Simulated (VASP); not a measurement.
# BeTe (R3m) in VASP: a series of runs, part 2 of 2

VASP 6.6.1.

## 4. Single point, PBEsol

This run uses another cell than the first one, of 22.11 Å³/atom, 0.996 times its volume.

File INCAR:

```
SYSTEM = BeTe
PREC = Accurate
ENCUT = 520
EDIFF = 1E-6
ISMEAR = 0
SIGMA = 0.02
LREAL = .False.
LASPH = .True.
NELM = 100
ALGO = Fast
ISIF = 2
LWAVE = .False.
LCHARG = .True.
GGA = PS
LELF = .True.
LVHAR = .True.
NBANDS = 11
ISYM = 0
```

File KPOINTS:

```
Automatic mesh
0
Gamma
  9 9 8
  0 0 0
```

File POSCAR:

```
BeTe
1.0
    3.9832742276      0.0000000000      0.0000000000
   -1.9916371138      3.4496166713      0.0000000000
    1.9916371138     -1.1498722238      3.2175354694
Be Te
1 1
Direct
    0.0000000000      0.0000000000      0.0000000000
    0.7500000000      0.2500000000      0.7500000000
```

Potentials or basis: VASP PAW PBE potentials, release 64 (Be, Te).

Started as:

```sh
cat potpaw_PBE.64/Be/POTCAR potpaw_PBE.64/Te/POTCAR > POTCAR
mpirun -np 1 vasp_std > vasp.out
```

OUTCAR:

```text
SYSTEM = BeTe
   PREC = Accurate
   ENCUT = 520
   EDIFF = 1E-6
   ISMEAR = 0
   LREAL = .False.
   LASPH = .True.
   NELM = 100
   ISIF = 2
   GGA = PS
   ISYM = 0

 ion  position               nearest neighbor table
   1  0.000  0.000  0.000-   2 2.41   2 2.44   2 2.44   2 2.44
   2  0.750  0.250  0.750-   1 2.41   1 2.44   1 2.44   1 2.44

IMPORTANT INFORMATION: All symmetrisations will be switched off!
NOSYMM: (Re-)initialisation of all symmetry stuff for point group C_1.

----------------------------------------------------------------------------------------

[... 506 lines left out ...]
     11      14.7966      0.00000

 [... further k-points ...]
[... 5 lines left out ...]
  --------------------------------------------------------------------------------------
  -------------------------------------------------------------------------------------
  Total       -0.1286069     -0.1287361      0.2538273     -0.0001096     -0.0007894      0.0013648
  in kB       -4.6605852     -4.6652658      9.1984455     -0.0039721     -0.0286055      0.0494605
  external PRESSURE =      -0.0424685 kB  Pullay stress =       0.0000000 kB

 VOLUME and BASIS-vectors are now :
 -----------------------------------------------------------------------------
  energy-cutoff  :      520.00
  volume of cell :       44.21
      direct lattice vectors                 reciprocal lattice vectors
     3.983274228  0.000000000  0.000000000     0.251049750  0.144943641 -0.103598962
    -1.991637114  3.449616671  0.000000000     0.000000000  0.289887282  0.103598962
     1.991637114 -1.149872224  3.217535469     0.000000000  0.000000000  0.310796885

 POSITION                                       TOTAL-FORCE (eV/Angst)
 -----------------------------------------------------------------------------------
      0.00000      0.00000      0.00000         0.000002     -0.000001     -0.065101
      3.98327     -0.00000      2.41315        -0.000002      0.000001      0.065101
 -----------------------------------------------------------------------------------
    total drift:                               -0.000000     -0.000000     -0.000168

  FREE ENERGIE OF THE ION-ELECTRON SYSTEM (eV)
  ---------------------------------------------------
  free  energy   TOTEN  =        -8.2150507285 eV

  energy  without entropy=       -8.2150507285  energy(sigma->0) =       -8.21505073
```

OSZICAR:

```text
N       E                     dE             d eps       ncg     rms          rms(c)
DAV:   1     0.189860625998E+02    0.18986E+02   -0.32798E+03  7150   0.582E+02
DAV:   2    -0.719947872198E+01   -0.26186E+02   -0.25010E+02  9175   0.929E+01
DAV:   3    -0.834531817667E+01   -0.11458E+01   -0.11437E+01  9332   0.206E+01
DAV:   4    -0.835725061081E+01   -0.11932E-01   -0.11931E-01  8545   0.237E+00
DAV:   5    -0.835748830020E+01   -0.23769E-03   -0.23769E-03  9277   0.327E-01    0.402E+00
RMM:   6    -0.825232130667E+01    0.10517E+00   -0.31656E-02  7213   0.892E-01    0.237E+00
RMM:   7    -0.821462815995E+01    0.37693E-01   -0.48898E-02  7924   0.115E+00    0.385E-01
RMM:   8    -0.821488636366E+01   -0.25820E-03   -0.64298E-03  8375   0.540E-01    0.109E-01
RMM:   9    -0.821503796677E+01   -0.15160E-03   -0.79087E-04  9037   0.195E-01    0.422E-02
RMM:  10    -0.821505021933E+01   -0.12253E-04   -0.14654E-04  9175   0.783E-02    0.207E-02
RMM:  11    -0.821505056399E+01   -0.34466E-06   -0.13590E-05  9225   0.288E-02    0.597E-03
RMM:  12    -0.821505072845E+01   -0.16446E-06   -0.32781E-06  8971   0.142E-02
   1 F= -.82150507E+01 E0= -.82150507E+01  d E =-.637869E-17
```

Wall time 63 s (1 thread of Intel Xeon 6975P-C (Granite Rapids), shared host); peak memory 0.3 GiB.

What came out:

- Free energy: -8.2151 eV
- Pressure: 0.0 GPa
- Largest force: 0.065 eV/Å
- Band gap on the k mesh: 1.84 eV, indirect (least direct gap 3.52 eV)

Forces in eV/Å, atoms in the order of the input:
```
Be   0.000  0.000 -0.065
Te   0.000  0.000  0.065
```

Stress tensor (GPa, compression positive):
```
-0.47  0.00  0.00
 0.00 -0.47  0.00
 0.00  0.00  0.92
```

Caveat: the PAW data sets were made with another functional, which shifts forces and pressure a little; spin-orbit coupling is left out, which moves the levels of the heavy elements; an odd mesh through Γ misses points on the zone boundary, where band edges often lie. PBEsol gaps usually lie below the measured ones, often by a third to a half.

## 5. The runs side by side

| cell | gap on the mesh (eV) | pressure (GPa) |
| --- | --- | --- |
| band edges of the strained film's bulk | 1.84 | -0.2 |
| R3m, 22.19 Å³/atom | 1.84 | -0.2 |
| R3m, 22.11 Å³/atom | 1.84 | 0.0 |

Alike in all rows: task single point; level PBEsol; potentials or basis VASP PAW PBE potentials, release 64 (Be, Te); no spin polarisation; k mesh 9 × 9 × 8; cutoff (eV) 520; smearing gaussian 0.02 eV.

Caveats: the PAW data sets were made with another functional, which shifts forces and pressure a little; spin-orbit coupling is left out, which moves the levels of the heavy elements; an odd mesh through Γ misses points on the zone boundary, where band edges often lie.

Total energies depend on the potentials used, so only differences within one code and one set of settings carry meaning.
